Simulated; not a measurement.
HfS: enthalpy against pressure

HfS, P-6m2, a = 3.398 Å, c = 3.452 Å. The structure is a Materials Project entry; whether it is the stable form wasn't checked. The program: PBE, PAW, 420 eV, Γ-centred 15×15×12 mesh on 2 atoms, Gaussian smearing 0.10 eV; no spin polarisation. Cell and atoms are relaxed at each pressure, and no other structure is tried, so the rows at high pressure may lie past a change of phase. y is the enthalpy over the state at zero pressure; there V0 = 17.259 Å³/atom. The pressures are the targets, met within 0.05 GPa.

| P (GPa) | y (eV/atom) |
| --- | --- |
| -3.0 | -0.3265 |
| 0.0 | 0.0000 |
| 3.0 | 0.3200 |
| 8.0 | 0.8405 |
| 15.0 | 1.5458 |
| 30.0 | ? |
| 60.0 | 5.6347 |

Fit y = c1 P + c2 P² + c3 P³ to the other rows, say what c1 and c2 mean, and predict the missing value.

Least squares on the rows shown. y = 0.10768 P − 0.00033607 P² + 1.7753×10⁻⁶ P³. Since dH/dP = V, c1 is V0: 0.10768 eV/GPa × 160.2 = 17.250 Å³ against 17.259; c2 = −V0/(2B0) gives B0 = 160 GPa, where a Birch–Murnaghan fit to the volumes of the same runs (not shown) gives 149 GPa: a cubic over this range folds the higher terms into c2. At P = 30.0 the fit asked for gives 2.9759 eV/atom. The run gave 2.9829 eV/atom, so the fit is 0.0070 eV/atom too low, 0.12 % of the span of the series, against an rms of 0.0003 eV/atom on the fitted rows. With a term in P⁴ added, a fit to the same known rows predicts 2.9855 eV/atom, so most of the miss is curvature that the known rows already hold.

The mesh isn't the same in all rows (15×15×12, 15×15×14). Spin–orbit coupling is left out, which can shift energies with elements as heavy as these.

Time and hardware: 7 of the runs behind this (inputs of 2 atoms) took 55 to 92 s of wall time each (median 62 s), on one thread of AMD EPYC 7571 (where recorded). For example: PBE cell relaxation, 92 s. Launch command of the longest: `dft run input.yaml --threads 1 --pin off --max-ram 2560MiB --backend cpu --events-out ev --progress --plain --runs-dir out`. Some hosts were shared with other jobs. The program was a development build.
